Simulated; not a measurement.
## Relaxation: Lu2CdS4

Run with:

```bash
dft run input.yaml --threads 2 --pin off --max-ram 3584MiB --backend cpu --events-out ev --progress --plain --runs-dir out
```

Input:

```yaml
crystal:
  lattice:
    - [0.0, 5.55096, 5.55096]
    - [5.55096, 0.0, 5.55096]
    - [5.55096, 5.55096, 0.0]
  atoms:
    - { symbol: S, position: [0.378, 0.378, 0.378] }
    - { symbol: S, position: [0.384, 0.872, 0.872] }
    - { symbol: S, position: [0.378, 0.378, 0.866] }
    - { symbol: S, position: [0.872, 0.384, 0.872] }
    - { symbol: S, position: [0.866, 0.378, 0.378] }
    - { symbol: S, position: [0.872, 0.872, 0.872] }
    - { symbol: S, position: [0.378, 0.866, 0.378] }
    - { symbol: S, position: [0.872, 0.872, 0.384] }
    - { symbol: Lu, position: [0.625, 0.625, 0.625] }
    - { symbol: Lu, position: [0.125, 0.625, 0.625] }
    - { symbol: Lu, position: [0.625, 0.625, 0.125] }
    - { symbol: Lu, position: [0.625, 0.125, 0.625] }
    - { symbol: Cd, position: [0.0, 0.0, 0.0] }
    - { symbol: Cd, position: [0.25, 0.25, 0.25] }
  symmetry: { tolerance: 0.0003 }
kpoints:
  mp_grid: { grid: [4, 4, 4], shift: [0, 0, 0] }
magnetization:
  spin_polarized: false
scf:
  occupations: { method: fermi_dirac }
  lower_state_search: "off"
hamiltonian:
  pseudopotentials: { kind: paw }
  xc: pbe
basis:
  ecutwfc: 420
  fft_grid_basis: typed
relax:
  max_steps: 80
  f_tol: 0.03
output:
  forces: true
  stress: true
  eigenvalues: true
  bader: true
  populations: true
  elf: true
  write_potential: true
  volumetric_format: npy
  dos:
    e_range: [-12, 8]
    de: 0.05
    projected: { site_lists: { Cd: [Cd], Lu: [Lu], S: [S] } }
checkpoint:
  read: saved_state
```

Origin of the cell: a database entry, scaled a little.

The smearing width isn't typed, so it takes its default of 0.1 eV.

The saved state is a converged single point of the same cell.

Steps:

| step | ΔF (meV/atom) | max force component (eV/Å) | SCF iterations | step was |
| --- | --- | --- | --- | --- |
| 1 | 0.0 | 0.835 | 7 | accepted |
| 2 | -29.9 | 0.412 | 7 | accepted |
| 3 | -40.9 | 0.089 | 6 | accepted |
| 4 | -41.4 | 0.000 | 6 | accepted |

Before:

Space group Fd-3m (No. 227); the run's cell has a = 7.850 Å, b = 7.850 Å, c = 7.850 Å, α = 60.00°, β = 60.00°, γ = 60.00°. Shortest distances: Cd–S 2.46 Å, Lu–S 2.74 Å.

After:

Space group Fd-3m (No. 227); the run's cell has a = 7.850 Å, b = 7.850 Å, c = 7.850 Å, α = 60.00°, β = 60.00°, γ = 60.00°. Shortest distances: Cd–S 2.56 Å, Lu–S 2.69 Å.

```
CELL_PARAMETERS angstrom
0.00000 5.55096 5.55096
5.55096 0.00000 5.55096
5.55096 5.55096 0.00000
ATOMIC_POSITIONS crystal
S 0.38334 0.38334 0.38334
S 0.40001 0.86666 0.86666
S 0.38334 0.38334 0.84999
S 0.86666 0.40001 0.86666
S 0.84999 0.38334 0.38334
S 0.86666 0.86666 0.86666
S 0.38334 0.84999 0.38334
S 0.86666 0.86666 0.40001
Lu 0.62500 0.62500 0.62500
Lu 0.12500 0.62500 0.62500
Lu 0.62500 0.62500 0.12500
Lu 0.62500 0.12500 0.62500
Cd 0.00000 0.00000 0.00000
Cd 0.25000 0.25000 0.25000
```

```
Free energy lowered by  : 41.4 meV/atom
Final pressure          : 0.41 GPa
Relaxation steps listed : 4
Gap on the mesh         : 1.13 eV
```

Caveats: no spin-orbit coupling, though heavy elements are present; the SCF threshold is looser than advised for a stress; the relaxation held the start's symmetry, so the end may be a saddle point.

It ran for 97 s on 2 threads of Arm Neoverse V2 (shared host), peak memory 0.9 GiB, from a saved density.
